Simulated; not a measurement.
Crystal: SrC2.

```
Sr C
1.0
     2.51733    1.45338    2.30666
    -2.51733    1.45338    2.30666
     0.00000   -2.90676    2.30666
Sr C
1 2
Direct
  0.00000 0.00000 0.00000
  0.40844 0.40844 0.40844
  0.59156 0.59156 0.59156
```

The cell comes from a database or a generator and needn't be the stable form of this composition.

| Property | Result |
| --- | --- |
| Program | unnamed code |
| Task | single point |
| Functional | PBE |
| Potentials or basis | built-in PAW |
| Cutoff | 420 eV (not typed: the program's choice for these potentials) |
| k mesh | 7 × 7 × 7 |
| Occupations | fermi-dirac, width 0.05 eV |
| Spin | no spin polarisation |

On this cell: pressure -0.4 GPa; largest force 0.166 eV/Å; band gap on the k mesh 1.83 eV, indirect (least direct gap 2.55 eV).

The same run follows on a disturbed copy (atoms moved at random, drawn with an rms of 0.05 Å):

```xyz
3
Lattice="2.5173 1.4534 2.3067 -2.5173 1.4534 2.3067 0.0000 -2.9068 2.3067" Properties=species:S:1:pos:R:3 pbc="T T T"
Sr   -0.0173   -0.0149    0.0358
C     0.0087   -0.0062    2.8828
C     0.0105    0.0354    4.1328
```

Question: What does the disturbed cell give?

Answer: The energy moves by +3.5 meV/atom; pressure 1.1 GPa; largest force 1.116 eV/Å; band gap on the k mesh 1.83 eV, indirect (least direct gap 2.61 eV).

Forces in eV/Å, atoms in the order of the input:
```
Sr   0.026  0.034  0.035
C   -0.011  0.034 -1.115
C   -0.015 -0.068  1.080
```

Stress tensor (GPa, compression positive):
```
-0.07  0.03  0.01
 0.03 -0.62  0.51
 0.01  0.51  3.98
```

Caveats: odd divisions of the mesh miss points on the zone boundary, where band edges often lie, so the gap on the mesh can be too wide.

A k mesh can miss the band edges.

Run times: of two timed runs behind this (PBE single point; inputs of 3 atoms), the shorter took 1.6 s of wall time and the longer 8.5 s, on 2 threads of Arm Neoverse V1. Launch command: `dft run input.yaml --threads 2 --pin off --max-ram 5120MiB --backend cpu --events-out ev --progress --plain --runs-dir out`. The hosts were shared with other jobs. The program was a development build.
